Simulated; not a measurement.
This script drives the program's Python interface.

`eps_alp.py`:
```python
"""Response of AlP to an electric field."""

import warnings

import dft as az
import numpy as np

KGRID = (6, 6, 4)
SMEARING = "fixed"

warnings.simplefilter("ignore", az.DeckWarning)

alp = (
    az.Lattice.of((3.863483, 0.0, 0.0), (-1.931741, 3.345874, 0.0), (0.0, 0.0, 6.341443))
    .atom("Al", (1 / 3, 2 / 3, 6.9e-05))
    .atom("Al", (2 / 3, 1 / 3, 0.500069))
    .atom("P", (1 / 3, 2 / 3, 0.374931))
    .atom("P", (2 / 3, 1 / 3, 0.874931))
)

# an insulator: whole occupations
calc = (
    alp.calculation()
    .functional(az.Functional.LDA)
    .kpoints(*KGRID)
    .occupations(SMEARING)
    .dielectric()
)
done = calc.run(threads=1, pin="off")
response = done.dielectric
eps = np.asarray(response.eps_inf)

values = np.linalg.eigvalsh(eps)
print("principal values of eps_inf:", np.round(values, 3))
print("refractive indices:", np.round(np.sqrt(values), 3))
for index, (site, z) in enumerate(zip(done.lattice.sites, response.zstar_e)):
    print("Born charge tensor of", site.symbol, index)
    print(np.round(z, 3) + 0.0)
print(f"charge neutrality missed by {response.zstar_sum_residual_pre_e:.4f} e before the sum rule")
```

It is started by `python eps_alp.py`. Estimate its wall time and peak memory on 1 thread of Intel(R) Xeon(R) Processor @ 2.30GHz, with other jobs on the host.

It took about 38 s, with a peak of 0.78 GiB, for 1 run of the engine.

```console
$ python eps_alp.py
principal values of eps_inf: [8.319 8.319 8.689]
refractive indices: [2.884 2.884 2.948]
Born charge tensor of Al 0
[[2.174 0.    0.   ]
 [0.    2.174 0.   ]
 [0.    0.    2.342]]
Born charge tensor of Al 1
[[2.174 0.    0.   ]
 [0.    2.174 0.   ]
 [0.    0.    2.342]]
Born charge tensor of P 2
[[-2.174  0.     0.   ]
 [ 0.    -2.174  0.   ]
 [ 0.     0.    -2.342]]
Born charge tensor of P 3
[[-2.174  0.     0.   ]
 [ 0.    -2.174  0.   ]
 [ 0.     0.    -2.342]]
charge neutrality missed by 0.0052 e before the sum rule
```

Caveats:
- The Fermi level of a run with fixed occupations marks the highest occupied state on its mesh, not mid-gap.
- Averages over directions belong to no single polarisation, least of all in layered crystals.
- The structure comes from a database of computed cells and needn't be a stable or known phase.
- This is the electronic (clamped-ion) response; a semilocal gap that is too small tends to raise it. The typed mesh is that of the SCF; the response is solved on denser meshes that the run picks.
